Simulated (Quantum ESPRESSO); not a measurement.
# SnS (Pnma) in Quantum ESPRESSO: a series of runs

The runs below take SnS through band structure, with PBE, PBEsol.

Everything below comes from runs of Quantum ESPRESSO 7.5. Logs are shortened: lines on timing, memory, paths and dates and some standing lists are left out, and cuts for length are marked.

**The experiment to reproduce.**

From “Linear dichroism of the optical properties of SnS and SnSe van der Waals crystals”, 2024, arxiv:2409.17412, for a bulk crystal of SnS: band gap 1.09 eV (indirect) at 300 K; band gap 1.16 eV (indirect) at 20 K.

The runs below are set against these values where they give the same quantity.

## (1) The crystal as given

Symmetry: Pnma, No. 62, orthorhombic system. Conventional cell: a = 11.200 Å, b = 3.987 Å, c = 4.334 Å, α = 90.00°, β = 90.00°, γ = 90.00°. Around Sn (site symmetry m) lie 3 S at 2.63 to 2.67 Å. Around S (site symmetry m) lie 3 Sn at 2.63 to 2.67 Å.

## (2) Band structure, PBE

Input file pw.in:

```
&CONTROL
  calculation = 'scf'
  prefix = 'pwscf'
  outdir = './tmp'
  pseudo_dir = './pseudo'
  tprnfor = .true.
  tstress = .true.
  disk_io = 'low'
/
&SYSTEM
  ibrav = 0
  celldm(1) = 8
  nat = 8
  ntyp = 2
  ecutwfc = 60
  ecutrho = 480
  nbnd = 52
  occupations = 'smearing'
  smearing = 'fd'
  degauss = 0.00367493
/
&ELECTRONS
  conv_thr = 1.6d-09
  electron_maxstep = 120
  mixing_beta = 0.5
/
ATOMIC_SPECIES
Sn   118.7100 Sn_pbe_v1.uspp.F.UPF
S     32.0600 s_pbe_v1.4.uspp.F.UPF
CELL_PARAMETERS alat
  2.6456165744761   0.0000000000000   0.0000000000000
  0.0000000000000   0.9417922573604   0.0000000000000
  0.0000000000000   0.0000000000000   1.0237591280160
ATOMIC_POSITIONS crystal
Sn     0.8806000000    0.7500000000    0.8802000000
Sn     0.6194000000    0.2500000000    0.3802000000
Sn     0.3806000000    0.7500000000    0.6198000000
Sn     0.1194000000    0.2500000000    0.1198000000
S      0.1492000000    0.7500000000    0.5207000000
S      0.3508000000    0.2500000000    0.0207000000
S      0.6492000000    0.7500000000    0.9793000000
S      0.8508000000    0.2500000000    0.4793000000
K_POINTS automatic
3 7 6 0 0 0
```

Input file bands.in:

```
&CONTROL
  calculation = 'bands'
  prefix = 'pwscf'
  outdir = './tmp'
  pseudo_dir = './pseudo'
  disk_io = 'low'
  verbosity = 'high'
/
&SYSTEM
  ibrav = 0
  celldm(1) = 8
  nat = 8
  ntyp = 2
  ecutwfc = 60
  ecutrho = 480
  nbnd = 52
  occupations = 'smearing'
  smearing = 'fd'
  degauss = 0.00367493
/
&ELECTRONS
  conv_thr = 1d-08
  electron_maxstep = 120
  mixing_beta = 0.5
  diago_full_acc = .true.
  startingwfc = 'random'
/
ATOMIC_SPECIES
Sn   118.7100 Sn_pbe_v1.uspp.F.UPF
S     32.0600 s_pbe_v1.4.uspp.F.UPF
CELL_PARAMETERS alat
  2.6456165744761   0.0000000000000   0.0000000000000
  0.0000000000000   0.9417922573604   0.0000000000000
  0.0000000000000   0.0000000000000   1.0237591280160
ATOMIC_POSITIONS crystal
Sn     0.8806000000    0.7500000000    0.8802000000
Sn     0.6194000000    0.2500000000    0.3802000000
Sn     0.3806000000    0.7500000000    0.6198000000
Sn     0.1194000000    0.2500000000    0.1198000000
S      0.1492000000    0.7500000000    0.5207000000
S      0.3508000000    0.2500000000    0.0207000000
S      0.6492000000    0.7500000000    0.9793000000
S      0.8508000000    0.2500000000    0.4793000000
K_POINTS crystal
60
 0.0000000000  0.0000000000  0.0000000000 1
 0.0000000000  0.0833333333  0.0000000000 1
 0.0000000000  0.1666666667  0.0000000000 1
 0.0000000000  0.2500000000  0.0000000000 1
 0.0000000000  0.3333333333  0.0000000000 1
 0.0000000000  0.4166666667  0.0000000000 1
 0.0000000000  0.5000000000  0.0000000000 1
 0.0000000000  0.5000000000  0.1000000000 1
 0.0000000000  0.5000000000  0.2000000000 1
 0.0000000000  0.5000000000  0.3000000000 1
 0.0000000000  0.5000000000  0.4000000000 1
 0.0000000000  0.5000000000  0.5000000000 1
 0.0000000000  0.4166666667  0.5000000000 1
 0.0000000000  0.3333333333  0.5000000000 1
 0.0000000000  0.2500000000  0.5000000000 1
 0.0000000000  0.1666666667  0.5000000000 1
 0.0000000000  0.0833333333  0.5000000000 1
 0.0000000000  0.0000000000  0.5000000000 1
 0.0000000000  0.0000000000  0.4000000000 1
 0.0000000000  0.0000000000  0.3000000000 1
 0.0000000000  0.0000000000  0.2000000000 1
 0.0000000000  0.0000000000  0.1000000000 1
 0.0000000000  0.0000000000  0.0000000000 1
 0.2500000000  0.0000000000  0.0000000000 1
 0.5000000000  0.0000000000  0.0000000000 1
 0.5000000000  0.0833333333  0.0000000000 1
 0.5000000000  0.1666666667  0.0000000000 1
 0.5000000000  0.2500000000  0.0000000000 1
 0.5000000000  0.3333333333  0.0000000000 1
 0.5000000000  0.4166666667  0.0000000000 1
 0.5000000000  0.5000000000  0.0000000000 1
 0.5000000000  0.5000000000  0.0833333333 1
 0.5000000000  0.5000000000  0.1666666667 1
 0.5000000000  0.5000000000  0.2500000000 1
 0.5000000000  0.5000000000  0.3333333333 1
 0.5000000000  0.5000000000  0.4166666667 1
 0.5000000000  0.5000000000  0.5000000000 1
 0.5000000000  0.4285714286  0.5000000000 1
 0.5000000000  0.3571428571  0.5000000000 1
 0.5000000000  0.2857142857  0.5000000000 1
 0.5000000000  0.2142857143  0.5000000000 1
 0.5000000000  0.1428571429  0.5000000000 1
 0.5000000000  0.0714285714  0.5000000000 1
 0.5000000000  0.0000000000  0.5000000000 1
 0.5000000000  0.0000000000  0.4285714286 1
 0.5000000000  0.0000000000  0.3571428571 1
 0.5000000000  0.0000000000  0.2857142857 1
 0.5000000000  0.0000000000  0.2142857143 1
 0.5000000000  0.0000000000  0.1428571429 1
 0.5000000000  0.0000000000  0.0714285714 1
 0.5000000000  0.0000000000  0.0000000000 1
 0.0000000000  0.0000000000  0.5000000000 1
 0.2500000000  0.0000000000  0.5000000000 1
 0.5000000000  0.0000000000  0.5000000000 1
 0.5000000000  0.5000000000  0.0000000000 1
 0.2500000000  0.5000000000  0.0000000000 1
 0.0000000000  0.5000000000  0.0000000000 1
 0.0000000000  0.5000000000  0.5000000000 1
 0.2500000000  0.5000000000  0.5000000000 1
 0.5000000000  0.5000000000  0.5000000000 1
```

Potentials or basis: SSSP 1.3 efficiency PBE.

On the command line:

```console
$ OMP_NUM_THREADS=1 mpirun -n 2 pw.x -nk 2 -in pw.in > pw.out
$ OMP_NUM_THREADS=1 mpirun -n 2 pw.x -nk 2 -in bands.in > bands.out
```

pw.out:

```text
This program is part of the open-source Quantum ESPRESSO suite
     for quantum simulation of materials; please cite
[... 13 lines left out ...]
     --------------------
     sticks:   dense  smooth     PW     G-vecs:    dense   smooth      PW
     Sum        6099    3049    861               231951    81981   12509

     Using Slab Decomposition

     bravais-lattice index     =            0
     lattice parameter (alat)  =       8.0000  a.u.
     unit-cell volume          =    1306.0198 (a.u.)^3
     number of atoms/cell      =            8
     number of atomic types    =            2
     number of electrons       =        80.00
     number of Kohn-Sham states=           52
     kinetic-energy cutoff     =      60.0000  Ry
     charge density cutoff     =     480.0000  Ry
     scf convergence threshold =      1.6E-09
     mixing beta               =       0.5000
     number of iterations used =            8  plain     mixing
     Exchange-correlation=  SLA  PW   PBX  PBC
                           (   1   4   3   4   0   0   0)

     celldm(1)=   8.000000  celldm(2)=   0.000000  celldm(3)=   0.000000
     celldm(4)=   0.000000  celldm(5)=   0.000000  celldm(6)=   0.000000

     crystal axes: (cart. coord. in units of alat)
               a(1) = (   2.645617   0.000000   0.000000 )
               a(2) = (   0.000000   0.941792   0.000000 )
               a(3) = (   0.000000   0.000000   1.023759 )

     reciprocal axes: (cart. coord. in units 2 pi/alat)
               b(1) = (  0.377984  0.000000  0.000000 )
               b(2) = (  0.000000  1.061805  0.000000 )
               b(3) = (  0.000000  0.000000  0.976792 )

     PseudoPot. # 1 for Sn read from file:
     Sn_pbe_v1.uspp.F.UPF
     Pseudo is Ultrasoft + core correction, Zval = 14.0
     Generated by new atomic code, or converted to UPF format
     Using radial grid of  891 points,  6 beta functions with:
                l(1) =   0
                l(2) =   0
                l(3) =   1
                l(4) =   1
                l(5) =   2
                l(6) =   2
     Q(r) pseudized with  6 coefficients,  rinner =    1.200   1.200   1.200
                                                       1.200   1.200

     PseudoPot. # 2 for S  read from file:
     s_pbe_v1.4.uspp.F.UPF
     Pseudo is Ultrasoft + core correction, Zval =  6.0
     Generated by new atomic code, or converted to UPF format
     Using radial grid of  907 points,  6 beta functions with:
                l(1) =   0
                l(2) =   0
                l(3) =   1
                l(4) =   1
                l(5) =   2
                l(6) =   2
     Q(r) pseudized with  8 coefficients,  rinner =    1.300   1.300   1.300
                                                       1.300   1.300

     atomic species   valence    mass     pseudopotential
     Sn               14.00   118.71000     Sn( 1.00)
     S                 6.00    32.06000     S ( 1.00)

      8 Sym. Ops., with inversion, found ( 6 have fractional translation)

   Cartesian axes

     site n.     atom                  positions (alat units)
         1        Sn     tau(   1) = (   2.3297300   0.7063442   0.9011128  )
         2        Sn     tau(   2) = (   1.6386949   0.2354481   0.3892332  )
         3        Sn     tau(   3) = (   1.0069217   0.7063442   0.6345259  )
         4        Sn     tau(   4) = (   0.3158866   0.2354481   0.1226463  )
         5        S      tau(   5) = (   0.3947260   0.7063442   0.5330714  )
         6        S      tau(   6) = (   0.9280823   0.2354481   0.0211918  )
         7        S      tau(   7) = (   1.7175343   0.7063442   1.0025673  )
         8        S      tau(   8) = (   2.2508906   0.2354481   0.4906878  )

     number of k points=    32  Fermi-Dirac smearing, width (Ry)=  0.0037
                       cart. coord. in units 2pi/alat
        k(    1) = (   0.0000000   0.0000000   0.0000000), wk =   0.0158730
        k(    2) = (   0.0000000   0.0000000   0.1627987), wk =   0.0317460
        k(    3) = (   0.0000000   0.0000000   0.3255974), wk =   0.0317460
        k(    4) = (   0.0000000   0.0000000  -0.4883961), wk =   0.0158730
        k(    5) = (   0.0000000   0.1516865   0.0000000), wk =   0.0317460
        k(    6) = (   0.0000000   0.1516865   0.1627987), wk =   0.0634921
[... 24 lines left out ...]
        k(   31) = (   0.1259946   0.4550594   0.3255974), wk =   0.1269841
        k(   32) = (   0.1259946   0.4550594  -0.4883961), wk =   0.0634921

     Dense  grid:   231951 G-vectors     FFT dimensions: ( 150,  54,  60)

     Smooth grid:    81981 G-vectors     FFT dimensions: ( 108,  40,  48)

     Initial potential from superposition of free atoms

     starting charge      75.9997, renormalised to      80.0000
     Starting wfcs are   52 randomized atomic wfcs

     Self-consistent Calculation

     iteration #  1     ecut=    60.00 Ry     beta= 0.50
     Davidson diagonalization with overlap
     ethr =  1.00E-02,  avg # of iterations =  4.1

     total energy              =    -748.93828214 Ry
     estimated scf accuracy    <       2.66664959 Ry

     iteration #  2     ecut=    60.00 Ry     beta= 0.50
     Davidson diagonalization with overlap
     ethr =  3.33E-03,  avg # of iterations =  2.0

     total energy              =    -749.58275750 Ry
     estimated scf accuracy    <       0.18698192 Ry

     iteration #  3     ecut=    60.00 Ry     beta= 0.50
     Davidson diagonalization with overlap
     ethr =  2.34E-04,  avg # of iterations =  2.0

     total energy              =    -749.61748962 Ry
     estimated scf accuracy    <       0.01277227 Ry

     iteration #  4     ecut=    60.00 Ry     beta= 0.50
     Davidson diagonalization with overlap
     ethr =  1.60E-05,  avg # of iterations =  5.6

     total energy              =    -749.61905035 Ry
     estimated scf accuracy    <       0.00224747 Ry

     iteration #  5     ecut=    60.00 Ry     beta= 0.50
     Davidson diagonalization with overlap
     ethr =  2.81E-06,  avg # of iterations =  2.5
[... 22 lines left out ...]
     total energy              =    -749.61929660 Ry
     estimated scf accuracy    <       0.00000027 Ry

     iteration #  9     ecut=    60.00 Ry     beta= 0.50
     Davidson diagonalization with overlap
     ethr =  3.43E-10,  avg # of iterations =  2.1

     total energy              =    -749.61929665 Ry
     estimated scf accuracy    <          8.7E-09 Ry

     iteration # 10     ecut=    60.00 Ry     beta= 0.50
     Davidson diagonalization with overlap
     ethr =  1.08E-11,  avg # of iterations =  5.1

     total energy              =    -749.61929666 Ry
     estimated scf accuracy    <          5.7E-09 Ry

     iteration # 11     ecut=    60.00 Ry     beta= 0.50
     Davidson diagonalization with overlap
     ethr =  7.08E-12,  avg # of iterations =  2.0

     End of self-consistent calculation

          k = 0.0000 0.0000 0.0000 ( 10243 PWs)   bands (ev):

   -13.0043 -12.9878 -12.9832 -12.9764 -12.9717 -12.9665 -12.9658 -12.9606
   -12.9590 -12.9581 -12.9550 -12.9434 -12.9407 -12.9349 -12.9137 -12.9136
   -12.9016 -12.9003 -12.8948 -12.8827  -5.5588  -5.2365  -4.2956  -3.8000
     1.0557   2.1320   2.7426   3.6080   3.6284   4.6653   4.7653   4.8481
     5.1200   5.1584   5.8790   6.1687   6.3891   7.1140   7.5065   7.7689
     9.2396  11.2299  11.2716  11.3388  11.6543  12.0345  12.4374  13.2444
    13.3381  13.5884  13.9346  14.7101

          k = 0.0000 0.0000 0.1628 ( 10276 PWs)   bands (ev):

   -13.0022 -12.9866 -12.9836 -12.9761 -12.9734 -12.9691 -12.9663 -12.9614
   -12.9559 -12.9541 -12.9538 -12.9438 -12.9395 -12.9349 -12.9149 -12.9114
   -12.9026 -12.9019 -12.8940 -12.8835  -5.4297  -5.1167  -4.2855  -3.8415
     0.6629   1.8693   2.3165   2.9694   3.4272   4.8717   4.9292   5.3039
     5.3847   5.8128   5.9609   6.4211   6.5485   7.1884   7.6302   7.7690
     9.4141  10.3992  11.3250  11.3755  11.3952  11.5176  12.5845  12.7120
    12.7556  13.4805  13.8570  13.9445

          k = 0.0000 0.0000 0.3256 ( 10256 PWs)   bands (ev):

   -12.9968 -12.9858 -12.9835 -12.9767 -12.9762 -12.9740 -12.9671 -12.9640
   -12.9515 -12.9478 -12.9454 -12.9454 -12.9388 -12.9350 -12.9143 -12.9086
   -12.9064 -12.9041 -12.8916 -12.8856  -5.0804  -4.7910  -4.3513  -4.0164
     0.1831   1.1246   1.5150   2.2519   3.7210   5.1245   5.3666   5.6872
     6.0691   6.1110   6.2262   6.4011   6.8834   7.7437   7.7669   8.1968
     9.4848  10.1059  10.1662  10.5470  10.8460  11.3407  11.3434  11.9810
    12.5702  12.7571  13.4955  14.2193
[... 271 lines left out ...]
          k = 0.1260 0.4551 0.3256 ( 10258 PWs)   bands (ev):

   -12.9993 -12.9979 -12.9946 -12.9936 -12.9652 -12.9631 -12.9596 -12.9586
   -12.9506 -12.9494 -12.9463 -12.9441 -12.9281 -12.9272 -12.9207 -12.9201
   -12.8955 -12.8944 -12.8892 -12.8888  -4.2511  -4.1978  -4.0165  -3.9925
     1.0599   1.2828   1.4542   1.5312   3.4305   3.7393   4.0666   4.4154
     4.5097   4.9561   5.1059   5.5808   6.1058   6.5677   6.7683   7.0819
    10.3739  10.8704  11.2744  11.5304  11.7953  12.1502  12.4685  12.6630
    13.4883  13.7157  14.1764  14.3588

          k = 0.1260 0.4551-0.4884 ( 10272 PWs)   bands (ev):

   -13.0021 -13.0021 -12.9969 -12.9969 -12.9649 -12.9649 -12.9591 -12.9591
   -12.9488 -12.9488 -12.9440 -12.9440 -12.9259 -12.9259 -12.9187 -12.9187
   -12.8951 -12.8951 -12.8887 -12.8887  -4.0825  -4.0825  -4.0089  -4.0089
     1.3147   1.3147   1.6646   1.6646   3.3905   3.3905   3.8114   3.8114
     4.4030   4.4030   4.8586   4.8586   6.3287   6.3287   6.8366   6.8366
    10.7737  10.7737  11.3210  11.3210  12.7171  12.7171  12.8579  12.8579
    14.5249  14.5249  14.7037  14.7037

     the Fermi energy is     8.7451 ev

!    total energy              =    -749.61929666 Ry
     estimated scf accuracy    <          3.2E-10 Ry
     smearing contrib. (-TS)   =      -0.00000039 Ry
     internal energy E=F+TS    =    -749.61929627 Ry

     The total energy is F=E-TS. E is the sum of the following terms:
     one-electron contribution =    -248.25343670 Ry
     hartree contribution      =     175.12530679 Ry
     xc contribution           =    -224.07241812 Ry
     ewald contribution        =    -452.41874825 Ry

     convergence has been achieved in  11 iterations

     Forces acting on atoms (cartesian axes, Ry/au):

     atom    1 type  1   force =     0.00464018    0.00000000    0.00304740
     atom    2 type  1   force =    -0.00464018    0.00000000    0.00304740
     atom    3 type  1   force =     0.00464018    0.00000000   -0.00304740
     atom    4 type  1   force =    -0.00464018    0.00000000   -0.00304740
     atom    5 type  2   force =    -0.00427238    0.00000000    0.00316767
     atom    6 type  2   force =     0.00427238   -0.00000000    0.00316767
     atom    7 type  2   force =    -0.00427238   -0.00000000   -0.00316767
     atom    8 type  2   force =     0.00427238    0.00000000   -0.00316767

     Total force =     0.015376     Total SCF correction =     0.000105

     Computing stress (Cartesian axis) and pressure

          total   stress  (Ry/bohr**3)                   (kbar)     P=       23.65
   0.00017422   0.00000000   0.00000000           25.63        0.00        0.00
   0.00000000   0.00015935   0.00000000            0.00       23.44        0.00
   0.00000000   0.00000000   0.00014869            0.00        0.00       21.87

=------------------------------------------------------------------------------=
   JOB DONE.
=------------------------------------------------------------------------------=
```

Run time: 6.5 min. Hardware: 2 MPI ranks of Intel Xeon 6975P-C (Granite Rapids), shared host; peak memory 1.3 GiB.

What came out:

* Free energy: -10199.0901 eV
* Pressure: 2.4 GPa
* Largest force: 0.143 eV/Å
* Band gap on the k mesh: 0.95 eV, indirect (least direct gap 1.02 eV)
* Band gap along the path: 0.84 eV, indirect (least direct gap 0.98 eV)

Forces in eV/Å, atoms in the order of the input:
```
Sn   0.119  0.000  0.078
Sn  -0.119  0.000  0.078
Sn   0.119  0.000 -0.078
Sn  -0.119  0.000 -0.078
S   -0.110  0.000  0.081
S    0.110  0.000  0.081
S   -0.110  0.000 -0.081
S    0.110  0.000 -0.081
```

Stress tensor (GPa, compression positive):
```
2.56 0.00 0.00
0.00 2.34 0.00
0.00 0.00 2.19
```

Levels at the corners of the path, in eV from the valence-band top:
```
point  band 37  band 38  band 39  band 40  band 41  band 42  band 43  band 44
    Γ    -1.86    -1.14    -0.75    -0.48     0.99     2.98     3.02     3.09
    X    -0.97    -0.97    -0.88    -0.88     1.32     1.32     1.72     1.72
    S    -2.35    -2.35    -1.42    -1.42     2.86     2.86     3.04     3.04
    Y    -0.92    -0.92    -0.04    -0.04     1.55     1.55     2.04     2.04
    Γ    -1.86    -1.14    -0.75    -0.48     0.99     2.98     3.02     3.09
    Z    -2.08    -2.08    -0.57    -0.57     2.70     2.70     2.75     2.75
    U    -1.03    -1.03    -1.03    -1.03     1.70     1.70     1.70     1.70
    R    -1.61    -1.61    -1.61    -1.61     2.69     2.69     2.69     2.69
    T    -0.72    -0.72     0.00     0.00     1.51     1.51     1.99     1.99
    Z    -2.08    -2.08    -0.57    -0.57     2.70     2.70     2.75     2.75
    Y    -0.92    -0.92    -0.04    -0.04     1.55     1.55     2.04     2.04
    T    -0.72    -0.72     0.00     0.00     1.51     1.51     1.99     1.99
    U    -1.03    -1.03    -1.03    -1.03     1.70     1.70     1.70     1.70
    X    -0.97    -0.97    -0.88    -0.88     1.32     1.32     1.72     1.72
    S    -2.35    -2.35    -1.42    -1.42     2.86     2.86     3.04     3.04
    R    -1.61    -1.61    -1.61    -1.61     2.69     2.69     2.69     2.69
```

Caveat: spin-orbit coupling is left out, which moves the levels of the heavy elements; the mesh misses the band edges, which the band path finds closer together.

(Part 1 of 2 ends here.)
